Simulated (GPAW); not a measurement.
TiPd:

```xyz
2
Lattice="3.1800 0.0000 0.0000 0.0000 3.1800 0.0000 0.0000 0.0000 3.1800" Properties=species:S:1:pos:R:3 pbc="T T T"
Pd    0.0000    0.0000    0.0000
Ti    1.5900    1.5900    1.5900
```

```yaml
Program: GPAW 26.7.0
Task: relaxation of cell and atoms
Functional: PBEsol
Dispersion: D4
Potentials_or_basis: PAW data sets generated in the run's folder for this functional
Cutoff: 600 eV
Basis: pw
k_mesh: 8 × 8 × 8
Occupations: fermi-dirac, width 0.05 eV
Spin: no spin polarisation
```

At the start: pressure -8.5 GPa; volume 16.08 Å³/atom.

Q: Where does the relaxation end?

A: Over 4 steps the energy falls by 21.4 meV/atom and the volume is 15.22 Å³/atom (-5.3 %); space group Pm-3m (No. 221, to 0.05 Å).

Step by step:
```tsv
step	energy change (eV)	largest force (eV/Å)	pressure (GPa)	volume (Å³)
1	0.0000	0.0000	-8.54	32.16
2	-0.0249	0.0000	-5.92	31.57
3	-0.0424	0.0000	0.48	30.36
4	-0.0429	0.0000	-0.02	30.45
```

Final structure:
```
Pd Ti
1.0
     3.12262    0.00000    0.00000
     0.00000    3.12262    0.00000
     0.00000    0.00000    3.12262
Pd Ti
1 1
Cartesian
  0.0000 0.0000 0.0000
  1.5613 1.5613 1.5613
```

Caveat: the real-space grid changes only in steps as the cell moves; pairwise dispersion overbinds metals, which lowers pressure and volume.

The PBEsol+D4 cell relaxation behind this (2 atoms in its input) took 2.3 min (wall time) on one thread of Arm Neoverse N1. The host was shared, so the time is rough.
